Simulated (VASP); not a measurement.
# NiO2 (C2/m) in VASP: a series of runs

The runs below take NiO2 through single point, with PBE.

All numbers are computed with VASP 6.6.1; they aren't measurements. Logs are shortened: lines on timing, memory, paths and dates and some standing lists are left out, and cuts for length are marked.

**1. The structure**

Symmetry: C2/m, No. 12, monoclinic system. Conventional cell: a = 4.875 Å, b = 2.814 Å, c = 4.802 Å, α = 90.00°, β = 109.55°, γ = 90.00°. Around Ni (site symmetry 2/m) lie 6 O at 1.92 to 1.95 Å. O (site symmetry m) is surrounded by 3 Ni at 1.92 to 1.95 Å.

**2. Single point, PBE, collinear spin, ferromagnetic start**

The input, INCAR:

```
SYSTEM = NiO2
PREC     = Accurate       ! precision mode
ENCUT    = 220            ! plane-wave cutoff, eV
EDIFF    = 1E-6           ! SCF threshold, eV
ISMEAR   = 0              ! smearing method
SIGMA    = 0.05           ! smearing width, eV
LREAL    = .False.        ! projectors in reciprocal space
LASPH    = .True.         ! aspherical terms in the spheres
NELM     = 100            ! most SCF steps
ALGO     = Normal         ! electronic algorithm
ISIF     = 2              ! what is computed and relaxed
LWAVE    = .False.        ! write WAVECAR
LCHARG   = .False.        ! write CHGCAR
ISPIN    = 2              ! spin polarisation
MAGMOM   = 1 0 0          ! initial moments
LORBIT   = 11             ! projections on sites
LMAXMIX  = 4              ! l up to which the mixer works
GGA      = PE             ! functional
ADDGRID  = .False.
```

The input, KPOINTS:

```
regular mesh
0
Gamma
  7 7 4
  0 0 0
```

The input, POSCAR:

```
NiO2
1.0
    2.4377000000     -1.4070500000      0.0000000000
    2.4377000000      1.4070500000      0.0000000000
   -1.6073222799      0.0000000000      4.5253057372
Ni O
1 2
Direct
    0.0000000000      0.0000000000      0.0000000000
    0.2620000000      0.2620000000      0.7690000000
    0.7380000000      0.7380000000      0.2310000000
```

Potentials or basis: VASP PAW PBE potentials, release 64 (Ni, O).

On the command line:

```console
cat potpaw_PBE.64/Ni/POTCAR potpaw_PBE.64/O/POTCAR > POTCAR
mpirun -np 1 vasp_std > vasp.out
```

OUTCAR:

```text
SYSTEM = NiO2
   PREC = Accurate
   ENCUT = 220
   EDIFF = 1E-6
   ISMEAR = 0
   LREAL = .False.
   LASPH = .True.
   NELM = 100
   ISIF = 2
   ISPIN = 2
   LORBIT = 11
   GGA = PE

 Found     60 irreducible k-points:

 Following reciprocal coordinates:
            Coordinates               Weight
  0.000000  0.000000  0.000000      1.000000
  0.142857 -0.000000 -0.000000      4.000000
  0.285714  0.000000 -0.000000      4.000000
  0.428571  0.000000 -0.000000      4.000000
  0.142857  0.142857 -0.000000      2.000000
  0.285714  0.142857 -0.000000      4.000000
   k-points           NKPTS =     60   k-points in BZ     NKDIM =     60   number of bands    NBANDS=     16
   number of dos      NEDOS =    301   number of ions     NIONS =      3
   total plane-waves  NPLWV =   4704
   dimension x,y,z NGX =    14 NGY =   14 NGZ =   24
   dimension x,y,z NGXF=    28 NGYF=   28 NGZF=   48
   ions per type =               1   2
   NGX,Y,Z   is equivalent  to a cutoff of   8.27,  8.27,  8.31 a.u.
   NGXF,Y,Z  is equivalent  to a cutoff of  16.54, 16.54, 16.62 a.u.
 SYSTEM =  NiO2
   PREC   = accura    normal or accurate (medium, high low for compatibility)
   ISTART =      0    job   : 0-new  1-cont  2-samecut
   ICHARG =      2    charge: 1-file 2-atom 10-const
   ISPIN  =      2    spin polarized calculation?
   LNONCOLLINEAR =      F non collinear calculations
   LSORBIT =      F    spin-orbit coupling
   LASPH  =      T    aspherical Exc in radial PAW
   ENCUT  =  220.0 eV  16.17 Ry    4.02 a.u.   3.40  3.40  5.81*2*pi/ulx,y,z
   NELM   =    100;   NELMIN=  2; NELMDL= -5     # of ELM steps
   EDIFF  = 0.1E-05   stopping-criterion for ELM
   LREAL  =      F    real-space projection
   EDIFFG = 0.1E-04   stopping-criterion for IOM
   NSW    =      0    number of steps for IOM
   IBRION =     -1    ionic relax: 0-MD 1-quasi-New 2-CG
   NFREE  =      0    steps in history (QN), initial steepest desc. (CG)
   ISIF   =      2    stress and relaxation
   ISYM   =      2    0-nonsym 1-usesym 2-fastsym
   POTIM  = 0.5000    time-step for ionic-motion
   TEBEG  =    0.0;   TEEND  =   0.0 temperature during run
   PSTRESS=    0.0 pullay stress
   NELECT =      22.0000    total number of electrons
   NUPDOWN=      -1.0000    fix difference up-down
   EMIN   =  10.00;   EMAX   =-10.00  energy-range for DOS
   EFERMI =   0.00;   METHOD = LEGACY
   ISMEAR =     0;   SIGMA  =   0.05  broadening in eV -4-tet -1-fermi 0-gaus
   EFERMI_NEDOS =   21; number of points for ismear=-14 and -15
   IALGO  =     38    algorithm
   IMIX   =      4    mixing-type and parameters
     AMIX     =   0.40;   BMIX     =  1.00
     AMIX_MAG =   1.60;   BMIX_MAG =  1.00
  volume/ion in A,a.u.               =      10.35        69.83
  Fermi-wavevector in a.u.,A,eV,Ry     =   1.459575  2.758197 28.985306  2.130360
  Thomas-Fermi vector in A             =   2.576126
   LORBIT       =     11    0 simple, 1 ext, 2 COOP (PROOUT), +10 PAW based schemes
   GGA     = PE    functional components
   LHFCALC =     F    Hartree Fock is set to
   AEXX    =    0.0000 exact exchange contribution
   IVDW    =     0    specifies the selected vdW correction
   LEPSILON=     F    determine dielectric tensor
   LRPA    =     F    only Hartree local field effects (RPA)
 spin polarized calculation
 Gauss-broadening in eV      SIGMA  =   0.05
  energy-cutoff  :      220.00
  volume of cell :       31.04
 maximum number of plane-waves:       242
 NGX is ok and might be reduce to    14
   NGX =  7   NGY =  7   NGZ = 11

 number of electron      22.0000012 magnetization       0.0034149

 number of electron      22.0000013 magnetization      -0.0000091

 Free energy of the ion-electron system (eV)
  ---------------------------------------------------
  ext. energy  EPLUGINS =         0.00000000
  ---------------------------------------------------
  free energy    TOTEN  =       -17.93605898 eV

  energy without entropy =      -17.93605898  energy(sigma->0) =      -17.93605898

 E-fermi :   2.7784     XC(G=0): -11.0548

 val. band max:        2.5466580388   @ k =   0.1429   0.1429   0.5000
 cond. band min:       3.4311705832   @ k =   0.2857   0.2857   0.5000
 fundamental gap:      0.8845125444
 Fermi energy:         2.7783921111

 spin component 1

 k-point     1 :       0.0000    0.0000    0.0000
  band No.  band energies     occupation
      1     -16.9841      1.00000
      2     -15.2476      1.00000
      3      -3.0893      1.00000
      4      -2.0990      1.00000
      5      -2.0249      1.00000
      6       0.7388      1.00000
[... 91 lines left out ...]
      3      -2.3995      1.00000
      4      -2.0168      1.00000
      5      -1.8740      1.00000
      6      -0.6602      1.00000
[... 8 lines left out ...]
     15      16.2032      0.00000
     16      18.2200      0.00000

 [... further k-points ...]

 spin component 2

 k-point     1 :       0.0000    0.0000    0.0000
  band No.  band energies     occupation
      1     -16.9842      1.00000
      2     -15.2477      1.00000
      3      -3.0893      1.00000
      4      -2.0990      1.00000
      5      -2.0249      1.00000
      6       0.7387      1.00000
[... 91 lines left out ...]
      3      -2.3995      1.00000
      4      -2.0168      1.00000
      5      -1.8740      1.00000
      6      -0.6603      1.00000
[... 8 lines left out ...]
     15      16.2032      0.00000
     16      18.2201      0.00000

 [... further k-points ...]

------------------------ aborting loop because EDIFF is reached ----------------------------------------

  FORCE on cell =-STRESS in cart. coord.  units (eV):
  Direction    XX          YY          ZZ          XY          YZ          ZX
  --------------------------------------------------------------------------------------
  -------------------------------------------------------------------------------------
  Total      -34.4079063    -33.9593814    -36.0295185      0.0000000      0.0000000      0.5466513
  in kB    -1775.8289021  -1752.6800515  -1859.5220414      0.0000000      0.0000000     28.2132615
  external PRESSURE =   -1796.0103317 kB  Pullay stress =       0.0000000 kB

 VOLUME and BASIS-vectors are now :
 -----------------------------------------------------------------------------
  energy-cutoff  :      220.00
  volume of cell :       31.04
      direct lattice vectors                 reciprocal lattice vectors
     2.437700000 -1.407050000  0.000000000     0.205111375 -0.355353399  0.072852555
     2.437700000  1.407050000  0.000000000     0.205111375  0.355353399  0.072852555
    -1.607322280  0.000000000  4.525305737     0.000000000  0.000000000  0.220979544

 POSITION                                       TOTAL-FORCE (eV/Angst)
 -----------------------------------------------------------------------------------
      0.00000      0.00000      0.00000        -0.000000      0.000000      0.000000
      0.04132      0.00000      3.47996        -0.370480      0.000000      1.709875
      3.22675      0.00000      1.04535         0.370480      0.000000     -1.709875
 -----------------------------------------------------------------------------------
    total drift:                                0.000000      0.000000     -0.000000

  FREE ENERGIE OF THE ION-ELECTRON SYSTEM (eV)
  ---------------------------------------------------
  free  energy   TOTEN  =       -17.9360589778 eV

  energy  without entropy=      -17.9360589778  energy(sigma->0) =      -17.93605898

 total charge

# of ion       s       p       d       tot
------------------------------------------
    1        0.469   0.694   8.194   9.357
    2        1.861   3.382   0.000   5.243
    3        1.861   3.382   0.000   5.243
--------------------------------------------------
tot          4.191   7.459   8.194  19.844

 magnetization (x)

# of ion       s       p       d       tot
------------------------------------------
    1        0.000   0.000   0.000   0.000
    2       -0.000  -0.000   0.000  -0.000
    3       -0.000  -0.000   0.000  -0.000
--------------------------------------------------
tot          0.000  -0.000   0.000  -0.000
```

OSZICAR:

```text
N       E                     dE             d eps       ncg     rms          rms(c)
DAV:   1     0.693130457806E+02    0.69313E+02   -0.71728E+03  4120   0.760E+02
DAV:   2    -0.198547349708E+02   -0.89168E+02   -0.85634E+02  4432   0.215E+02
DAV:   3    -0.234059585456E+02   -0.35512E+01   -0.35405E+01  4680   0.488E+01
DAV:   4    -0.234225582984E+02   -0.16600E-01   -0.16597E-01  4808   0.344E+00
DAV:   5    -0.234227090160E+02   -0.15072E-03   -0.15071E-03  4704   0.292E-01    0.235E+01
DAV:   6    -0.285383065004E+02   -0.51156E+01   -0.45225E+01  5032   0.136E+02    0.315E+01
DAV:   7    -0.178328841360E+02    0.10705E+02   -0.16362E+01  4160   0.823E+01    0.560E+00
DAV:   8    -0.179461737298E+02   -0.11329E+00   -0.17699E+00  4600   0.114E+01    0.290E+00
DAV:   9    -0.179370676152E+02    0.91061E-02   -0.96671E-02  4608   0.744E+00    0.892E-01
DAV:  10    -0.179365927573E+02    0.47486E-03   -0.23800E-02  4912   0.323E+00    0.475E-01
DAV:  11    -0.179360882233E+02    0.50453E-03   -0.14578E-03  4688   0.709E-01    0.150E-01
DAV:  12    -0.179360696826E+02    0.18541E-04   -0.52710E-04  5320   0.534E-01    0.859E-02
DAV:  13    -0.179360644245E+02    0.52581E-05   -0.20152E-04  4936   0.326E-01    0.392E-02
DAV:  14    -0.179360587442E+02    0.56803E-05   -0.58078E-05  4984   0.157E-01    0.724E-03
DAV:  15    -0.179360589778E+02   -0.23355E-06   -0.34099E-06  4400   0.162E-02
   1 F= -.17936059E+02 E0= -.17936059E+02  d E =-.133980E-12  mag=    -0.0000
```

stdout:

```text
POSCAR found type information on POSCAR NiO
 POSCAR found :  2 types and       3 ions
 scaLAPACK will be used
 LDA part: xc-table for (Slater+PW92), standard interpolation
 POSCAR, INCAR and KPOINTS ok, starting setup
 FFT: planning ... GRIDC
 FFT: planning ... GRID_SOFT
 FFT: planning ... GRID
 WAVECAR not read
 entering main loop
```

It took 9.2 s on 1 thread of Intel Xeon 6975P-C (Granite Rapids), shared host; peak memory 0.13 GiB.

The run converged, but a check on its numbers failed (symmetry, net force, bounds or a known fault of this set-up), so they aren't taken as properties of the crystal.

Caveat: the cutoff lies under the usual one of these potentials, so the numbers hold a large basis-set error; the pressure on the cell as given is tens of GPa; an odd mesh through Γ misses points on the zone boundary, where band edges often lie; forces of over 1 eV/Å show positions far from the minimum, so gaps and moduli don't describe the material at rest.

**3. Single point, PBE, collinear spin, ferromagnetic start**

INCAR: that of step 2 with these lines changed.

```diff
@@ -2,3 +2,3 @@
 PREC     = Accurate       ! precision mode
-ENCUT    = 220            ! plane-wave cutoff, eV
+ENCUT    = 460            ! plane-wave cutoff, eV
 EDIFF    = 1E-6           ! SCF threshold, eV
```

The input, KPOINTS:

```
regular mesh
0
Gamma
  5 5 3
  0 0 0
```

POSCAR is that of step 2.

Potentials or basis: VASP PAW PBE potentials, release 64 (Ni, O).

On the command line:

```console
cat potpaw_PBE.64/Ni/POTCAR potpaw_PBE.64/O/POTCAR > POTCAR
mpirun -np 1 vasp_std > vasp.out
```

Run time: 13 s. Hardware: 1 thread of Intel Xeon 6975P-C (Granite Rapids), shared host; peak memory 0.15 GiB.

These settings aren't checked as converged: the numbers below hold their error.

Results:

- Free energy: -17.2645 eV
- Pressure: -10.4 GPa
- Largest force: 1.694 eV/Å
- Band gap on the k mesh: 1.01 eV, indirect (least direct gap 1.05 eV)
- Net moment: 0.00 μB per cell
- Valence electrons inside the program's atomic spheres: Ni 9.29; O 4.88

Caveat: the k mesh is coarse (spacing up to 0.52 Å⁻¹), so the values aren't converged; the cutoff is under 1.25 times the usual one of these potentials, so pressure, stress and relaxed cells hold a basis-set (Pulay) error; an odd mesh through Γ misses points on the zone boundary, where band edges often lie; forces of over 1 eV/Å show positions far from the minimum, so gaps and moduli don't describe the material at rest.

**4. Single point, PBE, collinear spin, ferromagnetic start**

INCAR: that of step 3 with these lines changed.

```diff
@@ -2,3 +2,3 @@
 PREC     = Accurate       ! precision mode
-ENCUT    = 460            ! plane-wave cutoff, eV
+ENCUT    = 650            ! plane-wave cutoff, eV
 EDIFF    = 1E-6           ! SCF threshold, eV
```

The input, KPOINTS:

```
regular mesh
0
Gamma
  4 4 3
  0 0 0
```

POSCAR is that of step 3.

On the command line:

```console
cat potpaw_PBE.64/Ni/POTCAR potpaw_PBE.64/O/POTCAR > POTCAR
mpirun -np 1 vasp_std > vasp.out
```

It took 12 s on 1 thread of Intel Xeon 6975P-C (Granite Rapids), shared host; peak memory 0.18 GiB.

These settings aren't checked as converged: the numbers below hold their error.

Results:

* Free energy: -17.2528 eV
* Pressure: -9.4 GPa
* Largest force: 1.650 eV/Å
* Band gap on the k mesh: 1.01 eV, direct
* Net moment: 0.00 μB per cell
* Valence electrons inside the program's atomic spheres: Ni 9.29; O 4.86

Caveat: the k mesh is coarse (spacing up to 0.65 Å⁻¹), so the values aren't converged; an odd mesh through Γ misses points on the zone boundary, where band edges often lie; forces of over 1 eV/Å show positions far from the minimum, so gaps and moduli don't describe the material at rest.

**5. The reference run**

An earlier run on the cell as given: functional PBE; potentials or basis VASP PAW PBE potentials, release 64 (Ni, O); cutoff 520 eV; k mesh 11 × 11 × 6; occupations fermi-dirac, width 0.05 eV; collinear spin, ferromagnetic start; starting moments [1.0, 0.0, 0.0] μB.

- Pressure: -9.3 GPa
- Largest force: 1.685 eV/Å
- Band gap on the k mesh: 0.72 eV, indirect (least direct gap 0.87 eV)
- Net moment: 0.00 μB per cell
- Valence electrons inside the program's atomic spheres: Ni 9.29; O 4.87
